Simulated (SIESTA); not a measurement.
# Cd2SeS under changes of volume

One of the cells (28.584 Å³/atom); the others are scaled copies at fixed shape and fractional positions:

```
Cd Se S
1.0
     4.32611    0.00000    0.00000
    -2.16306    3.74653    0.00000
     0.00000    0.00000    7.05428
Cd Se S
2 1 1
Direct
  0.33333 0.66667 0.00964
  0.00000 0.00000 0.49023
  0.33333 0.66667 0.62575
  0.00000 0.00000 0.12238
```

The cell comes from a database or a generator and needn't be the stable form of this composition.

* Program: SIESTA 5.4.2
* Functional: PBE
* Potentials or basis: PseudoDojo 0.4 standard (PBE files)
* Basis: DZP (energy shift 0.003 Ry; two zetas on semicore shells)
* Grid cutoff: 800 Ry
* Energy shift: 0.003 Ry
* k mesh: 7 × 7 × 4
* Occupations: fermi-dirac, width 0.05 eV
* Spin: no spin polarisation

| volume (Å³/atom) | energy over the lowest point (meV/atom) | pressure (GPa) | gap on the mesh (eV) | largest force (eV/Å) |
| --- | --- | --- | --- | --- |
| 26.342 | 14.34 | 3.4 | 1.05 | 0.111 |
| 26.902 | 4.96 | 2.0 | 0.99 | 0.100 |
| 27.463 | 0.00 | 0.8 | 0.93 | 0.081 |
| 28.584 | 1.32 | -1.1 | 0.83 | 0.064 |
| 29.144 | 6.95 | -2.0 | 0.77 | 0.055 |
| 29.705 | ? | ? | ? | ? |

Task: What does the run at 29.705 Å³/atom give?

Result: Energy over the lowest point 15.18 meV/atom; pressure -2.7 GPa; gap on the mesh 0.72 eV; largest force 0.048 eV/Å.

Worked out: A Birch-Murnaghan fit of order 3 (a polynomial in V^(-2/3)) to the other rows has its minimum at 27.91 Å³/atom with B0 = V·E''(V) = 51 GPa and B' = 4.2 at fixed shape and positions, which overstates the stiffness. It gives 15.43 meV/atom at 29.705 Å³/atom, against the run's 15.18, and -dE/dV = -2.8 GPa, against -2.7. A straight line through the other rows of the gap, of slope -2.73 eV per unit of ln V (its deformation potential), extrapolates to 0.72 eV, against the run's 0.72.

Energies are extrapolated to zero smearing.

Caveats: an odd mesh through Γ misses points on the zone boundary, where band edges often lie; the basis of atomic orbitals isn't converged, which shifts pressures, moduli and gaps. Spin-orbit coupling on Cd, Se is left out.

Cost: 6 timed runs behind this (PBE single point; inputs of 4 atoms) needed 41 to 50 s of wall time each (median 45 s), on one thread of Intel Xeon 6975P-C (Granite Rapids). Launch command of the longest: `siesta Cd2SeS.fdf > Cd2SeS.out 2>&1`. The hosts were shared with other jobs, which can slow a run.
